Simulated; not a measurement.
# BN: checks on the settings of a gradient run

Aim: follow the field gradients at the nuclei of BN through further changes. The cell is a structure deposited in the COD. Its positions were relaxed in an earlier run. Planned: a check of chi_scale; a check of grid.

The COD entry's cell or inner coordinates are ideal or old and differ from later refinements, so a difference from it is no clean test against experiment.

Method: DFT, PBE, plane-wave PAW, default files, scalar-relativistic, as far as a step names no other.

**Experimental background.**

Q: What are the lattice constants?
A: High-resolution electron microscopy of a relaxed epitaxial film on c-plane sapphire gives approximately a = 2.58 Å and c = 4.29 Å [2]. The c value is unusually long, as bulk samples usually give about 4.2 Å. Zero-point motion lengthens both constants by roughly 0.01 Å over a static calculation, but it is present in film and bulk alike and so doesn't explain the excess.

Q: How stiff is it?
A: A Young's modulus of about 860 GPa is quoted from earlier work on a millimetre-size bulk crystal of 98% purity [2]. Nanoindentation of the sapphire-supported film along [0001], to a depth of only 15 nm, gives 339 GPa [2]. The film value lies even below the modulus of sapphire, roughly 400 GPa, so the substrate alone can't explain it; defects in the film may contribute. The bulk value is the better one for comparison with a perfect crystal.

Q: When does hexagonal BN transform?
A: On compression at room temperature, a Raman frequency drops abruptly near 13 GPa, with small hysteresis [1]. The authors believe that the new phase is wurtzite, citing earlier x-ray work and calculations [1]. This onset need not match a computed enthalpy crossing.

Q: How does the Raman mode then shift?
A: It rises by about 3.8 cm⁻¹/GPa above the transition [1].

Sources

[1] "Comparative High Pressure Raman Study of Boron Nitride Nanotubes and Hexagonal Boron Nitride" (2006, arXiv:cond-mat/0603223)
[2] "Chemically stabilized epitaxial wurtzite-BN thin film" (2018, arXiv:1801.09329)

This is context; the session makes no direct comparison.

## Step 1: Starting point

Symmetry: P6_3mc, No. 186, hexagonal system. Conventional cell: a = 2.536 Å, b = 2.536 Å, c = 4.199 Å, α = 90.00°, β = 90.00°, γ = 120.00°. B (site symmetry 3m) has 4 N at 1.56 to 1.57 Å as nearest neighbours. N (site symmetry 3m) has 4 B at 1.56 to 1.57 Å as nearest neighbours.

Coordinates:

```cif
data_structure
_symmetry_space_group_name_H-M 'P 1'
_symmetry_Int_Tables_number 1
_cell_length_a 2.5360
_cell_length_b 2.5360
_cell_length_c 4.1990
_cell_angle_alpha 90.000
_cell_angle_beta 90.000
_cell_angle_gamma 120.000
_cell_volume 23.39
loop_
_atom_site_label
_atom_site_type_symbol
_atom_site_fract_x
_atom_site_fract_y
_atom_site_fract_z
_atom_site_occupancy
B1 B 0.66667 0.33333 0.00028 1
B2 B 0.33333 0.66667 0.50028 1
N1 N 0.66667 0.33333 0.37472 1
N2 N 0.33333 0.66667 0.87472 1
```

The earlier run gave: gap on the mesh 5.18 eV, largest force 0.000 eV/Å, pressure 8.0 GPa.

The printed gradients, by site:

| site | atoms | first shell | V_zz (10²¹ V/m²) | η | C_Q (MHz) |
| --- | --- | --- | --- | --- | --- |
| B | 1, 2 | 4 N at 1.56–1.57 Å | 0.077 | 0.00 | 0.076 (¹¹B) |
| N | 3, 4 | 4 B at 1.56–1.57 Å | 0.48 | 0.00 | 0.235 (¹⁴N) |

Conventions: |V_zz| ≥ |V_yy| ≥ |V_xx|, η = (V_xx − V_yy)/V_zz, C_Q = eQV_zz/h. Nuclear quadrupole moments: year-2017 set (Pyykkö).

## Step 2: A check on settings: scf.initial_density.chi_scale = 0.1

Input file input.yaml:

```yaml
crystal:
  lattice:
    - [2.536, 0.0, 0.0]
    - [-1.268, 2.196240424, 0.0]
    - [0.0, 0.0, 4.199]
  atoms:
    - { symbol: B, position: [0.6666666667, 0.3333333333, 0.0002784272] }
    - { symbol: B, position: [0.3333333333, 0.6666666667, 0.5002784272] }
    - { symbol: "N", position: [0.6666666667, 0.3333333333, 0.3747215728] }
    - { symbol: "N", position: [0.3333333333, 0.6666666667, 0.8747215728] }
kpoints:
  mp_grid: { grid: [12, 12, 7] }
scf:
  occupations: { method: fermi_dirac, width: 0.02 }
  initial_density: { chi_scale: 0.1 }
hamiltonian:
  xc: pbe
  pseudopotentials: { kind: paw }
output:
  forces: true
  stress: true
  populations: true
  efg:
    quadrupole_moments_barn: { B: 0.04059, "N": 0.02044 }
    contact_densities: true
```

On the command line:

```bash
dft run input.yaml --threads 1 --pin off --max-ram 2560MiB --backend cpu --events-out ev --progress --plain --runs-dir out
```

Log, cut to the lines that bear on the results:

```text
Warning: RAYON_NUM_THREADS=1 ignored (pool sized by the plan → 1); use --threads N
[...]
Pseudopotentials: kind: paw
Pseudopotential: B, paw, valence charge 3, recommended cutoff 420 eV (normal), B.paw
Pseudopotential: N, paw, valence charge 5, recommended cutoff 420 eV (normal), N.paw
Functional definition: PBE
[...]
Crystal: 4 atoms, lattice volume = 23.387 Å³
Basis set: ecut = 420 eV, 465 PW (Γ), exchange–correlation on 36×36×60 points (8 copies of the dense FFT grid, shifted against one another)
Bands: 12, of which v1, the nominal top of the filled ones, is band 8 counted from 1 (7 counted from 0)
Symmetry: 12 space group operations
Space group: P63mc (ITA 186), of the structure as read, at distance tolerance 2.9e-5 Å
k-points: 76 of 1008 (time reversal used)
[...]
SCF iter   1: F=—  HF=-1085.843240 eV  |F-HF|=—  |Δ(HF+E_count)|=         —  Δρ=1.48e-1  dr2=4.16e0  ethr=3.10e-3  ⟨swp⟩=4.9  Hψ=4880  notcnv=0
[...]
SCF iter   7: F=-1084.470899 eV  HF=-1084.470899 eV  |F-HF|=1.18e-9  |Δ(HF+E_count)|=   4.71e-8  Δρ=3.18e-6  dr2=1.88e-9  ethr=1.29e-10  ⟨swp⟩=1.6  Hψ=2796  notcnv=0
[...]
SCF converged after 7 iterations
Free energy (F): -1084.470899 eV
[...]
E sigma→0 (E₀):  -1084.470899 eV
Fermi energy:    14.096158 eV
[...]
--- Forces (eV/Å), atoms counted from 1 ---
  atom   1  B      0.00000000     0.00000000    -0.00010194
  atom   2  B      0.00000000    -0.00000000    -0.00010194
  atom   3  N      0.00000000    -0.00000000     0.00009769
  atom   4  N      0.00000000     0.00000000     0.00009769
[...]
--- Stress (GPa, compression-positive) ---
        8.311671       0.000000       0.000000
       -0.000000       8.311671       0.000000
        0.000000       0.000000       7.229900
  P = ⅓ Tr σ = 7.9511 GPa (79.511 kbar)
--- PAW observables at the nuclei: V_zz in 10²¹ V/m², potentials from the cell's mean, atoms counted from 1 ---
  atom   1  B  V_zz =    +0.077019   η = 0.0000   by run symmetry: allowed   C_q = +0.0756 MHz
            electrostatic potential = -327.879125 V   contact ρ = 485.928404 e/Å³
  atom   2  B  V_zz =    +0.077019   η = 0.0000   by run symmetry: allowed   C_q = +0.0756 MHz
            electrostatic potential = -327.879125 V   contact ρ = 485.928404 e/Å³
  atom   3  N  V_zz =    +0.475447   η = 0.0000   by run symmetry: allowed   C_q = +0.2350 MHz
            electrostatic potential = -518.092263 V   contact ρ = 1411.262279 e/Å³
  atom   4  N  V_zz =    +0.475447   η = 0.0000   by run symmetry: allowed   C_q = +0.2350 MHz
            electrostatic potential = -518.092263 V   contact ρ = 1411.262279 e/Å³
--- Band table (eV; the first three rows and the last of 76) ---
  k-point 0: bands = ["-9.0239", "-4.8288", "0.4817", "9.3662", "9.3662", "11.2227", "11.5058", "11.5058", "19.9424", "19.9424", "20.1485", "21.1777"]
[...]
--- Löwdin populations: 4 sites ---
  site symbol       q [e]
     0      B      2.6830
     1      B      2.6830
     2      N      5.2878
     3      N      5.2878
  spilling = 0.003645 (of n_electrons = 16.000000)
```

Run time: 4.5 s. Hardware: 1 thread of Arm Neoverse V1, shared host; peak memory 0.29 GiB.

At the end: gap on the mesh 5.18 eV, largest force 0.000 eV/Å, pressure 8.0 GPa.

Against step 1 (V_zz in 10²¹ V/m²):

| site | atoms | V_zz, PBE relaxed | V_zz, chi_scale 0.1 | η, PBE relaxed | η, chi_scale 0.1 |
| --- | --- | --- | --- | --- | --- |
| B | 1, 2 | 0.077 | 0.077 | 0.00 | 0.00 |
| N | 3, 4 | 0.48 | 0.48 | 0.00 | 0.00 |

The sizes of the gradients above 0.15 moved by less than 0.1 % at any site. The free energy stayed within 0.1 meV/atom.

## Step 3: Settings changed: kpoints.mp_grid.grid = [6, 6, 4]

Edit input.yaml of step 2 so:

```diff
@@ -11,6 +11,5 @@
 kpoints:
-  mp_grid: { grid: [12, 12, 7] }
+  mp_grid: { grid: [6, 6, 4] }
 scf:
   occupations: { method: fermi_dirac, width: 0.02 }
-  initial_density: { chi_scale: 0.1 }
 hamiltonian:
```

On the command line:

```bash
dft run input.yaml --threads 1 --pin off --max-ram 2560MiB --backend cpu --events-out ev --progress --plain --runs-dir out
```

Log, cut to the lines that bear on the results:

```text
Warning: RAYON_NUM_THREADS=1 ignored (pool sized by the plan → 1); use --threads N
[...]
Pseudopotentials: kind: paw
Pseudopotential: B, paw, valence charge 3, recommended cutoff 420 eV (normal), B.paw
Pseudopotential: N, paw, valence charge 5, recommended cutoff 420 eV (normal), N.paw
Functional definition: PBE
[...]
Crystal: 4 atoms, lattice volume = 23.387 Å³
Basis set: ecut = 420 eV, 465 PW (Γ), exchange–correlation on 36×36×60 points (8 copies of the dense FFT grid, shifted against one another)
Bands: 12, of which v1, the nominal top of the filled ones, is band 8 counted from 1 (7 counted from 0)
Symmetry: 12 space group operations
Space group: P63mc (ITA 186), of the structure as read, at distance tolerance 2.9e-5 Å
k-points: 21 of 144 (time reversal used)
[...]
SCF iter   1: F=—  HF=-1084.466259 eV  |F-HF|=—  |Δ(HF+E_count)|=         —  Δρ=2.90e-3  dr2=9.76e-4  ethr=1.77e-3  ⟨swp⟩=5.2  Hψ=1389  notcnv=0
[...]
            electrostatic potential = -327.878146 V   contact ρ = 485.923700 e/Å³
  atom   2  B  V_zz =    +0.080376   η = 0.0000   by run symmetry: allowed   C_q = +0.0789 MHz
            electrostatic potential = -327.878146 V   contact ρ = 485.923700 e/Å³
  atom   3  N  V_zz =    +0.491679   η = 0.0000   by run symmetry: allowed   C_q = +0.2430 MHz
            electrostatic potential = -518.095096 V   contact ρ = 1411.248184 e/Å³
  atom   4  N  V_zz =    +0.491679   η = 0.0000   by run symmetry: allowed   C_q = +0.2430 MHz
            electrostatic potential = -518.095096 V   contact ρ = 1411.248184 e/Å³
--- Band table (eV; the first three rows and the last of 21) ---
  k-point 0: bands = ["-9.0230", "-4.8276", "0.4825", "9.3675", "9.3675", "11.2244", "11.5074", "11.5074", "19.9427", "19.9427", "20.1490", "21.1784"]
[...]
--- Löwdin populations: 4 sites ---
  site symbol       q [e]
     0      B      2.6829
     1      B      2.6829
     2      N      5.2880
     3      N      5.2880
  spilling = 0.003644 (of n_electrons = 16.000000)
```

Wall time 1.6 s (1 thread of Arm Neoverse V1, shared host); peak memory 0.28 GiB.

State: gap on the mesh 5.18 eV, largest force 0.005 eV/Å, pressure 8.0 GPa.

Against step 1 (V_zz in 10²¹ V/m²):

| site | atoms | V_zz, PBE relaxed | V_zz, new settings | η, PBE relaxed | η, new settings |
| --- | --- | --- | --- | --- | --- |
| B | 1, 2 | 0.077 | 0.080 | 0.00 | 0.00 |
| N | 3, 4 | 0.48 | 0.49 | 0.00 | 0.00 |

The sizes of the gradients above 0.15 moved by 3 % at N (0.48 to 0.49). The free energy moved by +1.1 meV/atom. These settings are under the usual standard, though here the error is small.

## Step 4: Summary of results

```
                                                   quantity                                                                value
                                             state (step 1)  gap on the mesh 5.18 eV, largest force 0.000 eV/Å, pressure 8.0 GPa
                           V_zz by site, step 1 (10²¹ V/m²)                                                      B 0.077, N 0.48
                                largest C_Q in size, step 1                                                  0.235 MHz, ¹⁴N at N
step 2 (scf.initial_density.chi_scale = 0.1) against step 1                                          less than 0.1 % at any site
   step 3 (kpoints.mp_grid.grid = [6, 6, 4]) against step 1                             3 % at N (0.48 to 0.49); coarse settings
```

**Reading.** The largest gradient sits at N (4 B at 1.56–1.57 Å). At this cell the PBE pressure is 8 GPa, so with PBE the cell would grow if it were relaxed.

The gaps are Kohn-Sham values of a semilocal functional, not quasiparticle or optical gaps. Such gaps usually fall short of the measured ones.
